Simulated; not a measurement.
**NMR crystallography of ZnO with Mg replacing Zn: given against relaxed positions**

Start: a supercell of ZnO (wurtzite type, P6_3mc) built from a structure deposited in the COD, with all atoms left at the host's positions.

```
Mg Zn O
1.0
     6.49862    0.00000    0.00000
    -4.87396    8.44195    0.00000
     0.00000    0.00000   10.41142
Mg Zn O
1 23 24
Direct
  0.16667 0.22222 0.25000
  0.16667 0.22222 0.75000
  0.16667 0.55556 0.25000
  0.16667 0.55556 0.75000
  0.16667 0.88889 0.25000
  0.16667 0.88889 0.75000
  0.66667 0.22222 0.25000
  0.66667 0.22222 0.75000
  0.66667 0.55556 0.25000
  0.66667 0.55556 0.75000
  0.66667 0.88889 0.25000
  0.66667 0.88889 0.75000
  0.33333 0.11111 0.00000
  0.33333 0.11111 0.50000
  0.33333 0.44444 0.00000
  0.33333 0.44444 0.50000
  0.33333 0.77778 0.00000
  0.33333 0.77778 0.50000
  0.83333 0.11111 0.00000
  0.83333 0.11111 0.50000
  0.83333 0.44444 0.00000
  0.83333 0.44444 0.50000
  0.83333 0.77778 0.00000
  0.83333 0.77778 0.50000
  0.33333 0.11111 0.18951
  0.33333 0.11111 0.68951
  0.33333 0.44444 0.18951
  0.33333 0.44444 0.68951
  0.33333 0.77778 0.18951
  0.33333 0.77778 0.68951
  0.83333 0.11111 0.18951
  0.83333 0.11111 0.68951
  0.83333 0.44444 0.18951
  0.83333 0.44444 0.68951
  0.83333 0.77778 0.18951
  0.83333 0.77778 0.68951
  0.16667 0.22222 0.43950
  0.16667 0.22222 0.93951
  0.16667 0.55556 0.43950
  0.16667 0.55556 0.93951
  0.16667 0.88889 0.43950
  0.16667 0.88889 0.93951
  0.66667 0.22222 0.43950
  0.66667 0.22222 0.93951
  0.66667 0.55556 0.43950
  0.66667 0.55556 0.93951
  0.66667 0.88889 0.43950
  0.66667 0.88889 0.93951
```

Atoms are numbered from 1 in the order listed; like atoms form one site, named after its first atom.

Method: Kohn–Sham DFT, PBE, plane waves and PAW, scalar-relativistic, 420 eV cutoff, Γ-centred 3×2×2 k-points, Fermi–Dirac smearing 0.01 eV.

The largest force at the start is 0.23 eV/Å. Relaxing the ions at fixed cell moves them by 0.021 Å at most (atom 38, O) and 0.009 Å rms.

```tsv
site	atom	moved (Å)	first shell before	first shell after	V_zz before (10²¹ V/m²)	η before
Mg	1	0.012	4 O at 1.97–1.98 Å	4 O at 1.96 Å	0.080	0.03
Zn7	7	0.016	4 O at 1.97–1.98 Å	4 O at 1.97–1.99 Å	0.20	0.10
Zn9	9	0.010	4 O at 1.97–1.98 Å	4 O at 1.97–1.98 Å	-0.15	0.96
Zn13	13	0.008	4 O at 1.97–1.98 Å	4 O at 1.97–1.98 Å	0.019	0.56
Zn14	14	0.009	4 O at 1.97–1.98 Å	4 O at 1.98 Å	-0.12	0.72
Zn20	20	0.010	4 O at 1.97–1.98 Å	4 O at 1.98 Å	-0.12	0.72
Zn16	16	0.010	4 O at 1.97–1.98 Å	4 O at 1.98 Å	-0.12	0.79
Zn22	22	0.008	4 O at 1.97–1.98 Å	4 O at 1.98 Å	0.087	0.06
O31	31	0.017	3 Zn at 1.97–1.98 Å, 1 Mg at 1.98 Å	1 Mg at 1.96 Å, 3 Zn at 1.97–1.98 Å	-3.50	0.07
O27	27	0.016	3 Zn at 1.97–1.98 Å, 1 Mg at 1.98 Å	1 Mg at 1.96 Å, 3 Zn at 1.98 Å	-3.47	0.08
O35	35	0.006	4 Zn at 1.97–1.98 Å	4 Zn at 1.97–1.98 Å	-0.13	0.60
O37	37	0.020	1 Mg at 1.97 Å, 3 Zn at 1.98 Å	1 Mg at 1.96 Å, 3 Zn at 1.98 Å	-3.67	0.00
O38	38	0.021	4 Zn at 1.97–1.98 Å	4 Zn at 1.98 Å	-0.069	0.02
```

**Question.** What are V_zz and η after the relaxation?

**Answer.** 

```
site  atom  V_zz after  η after  change of V_zz
  Mg     1        0.25     0.07           +0.17
 Zn7     7        0.76     0.91           +0.56
 Zn9     9        0.62     0.52               –
Zn13    13        0.47     0.27           +0.45
Zn14    14        0.39     0.88               –
Zn20    20        0.39     0.87               –
Zn16    16        0.39     0.92               –
Zn22    22        0.54     0.04           +0.46
 O31    31       -3.39     0.12           +0.11
 O27    27       -3.40     0.13           +0.07
 O35    35       -0.23     0.18           -0.10
 O37    37       -3.57     0.01           +0.10
 O38    38       -0.17     0.10           -0.10
```

The largest change of V_zz along a kept axis is on Zn7, from 0.20 to 0.76. In per cent, |V_zz| changes by -3 to -2 on O (all sites that start above 0.5). Where |V_zz| stays above 0.1 and the axes keep their order, η moves most on Zn7, from 0.10 to 0.91. On O44, O42, O48, O40, O46 (not in the table) V_xx and V_yy change places (or their axes turn by over 50°), so the two values of η hide a larger change. On Zn9, Zn20, Zn14, Zn16, O29 (not all in the table) the largest principal value lies along another axis in the second run, so the two V_zz can't be compared directly. The table leaves out 35 of the 48 sites, with |V_zz| up to 3.51; their tensors move by 0.46 at most along any direction. The statements above cover all sites.

The defect repeats with the cell of 48 atoms, so it feels its images: sites between two images don't show the values beside a lone defect, and zeros or small values of η there can come from the images' arrangement. O and Zn carry a gradient in the pure host already, so the values there aren't the defect's effect alone. The shape of the repeated cell lowers the symmetry of the defect's site from 3m to 1, so η and the spread among like neighbours partly reflect the cell. With a gap of 0.9 eV on this mesh, small gradients can still move by 0.1 × 10²¹ V/m² or more as the k-mesh gets denser.
Before: The neighbours have not yet relaxed around the defect (largest force 0.23 eV/Å), so a real crystal will differ.

Cost: of two timed runs behind this (inputs of 48 atoms), the shorter took 49 s of wall time and the longer 1.7 min, on 4 threads of Arm Neoverse V2. Launch command: `dft run input.yaml --threads 4 --pin off --max-ram 8192MiB --backend cpu --events-out ev --progress --plain --runs-dir out`. The machines were shared, and the program was a development build.
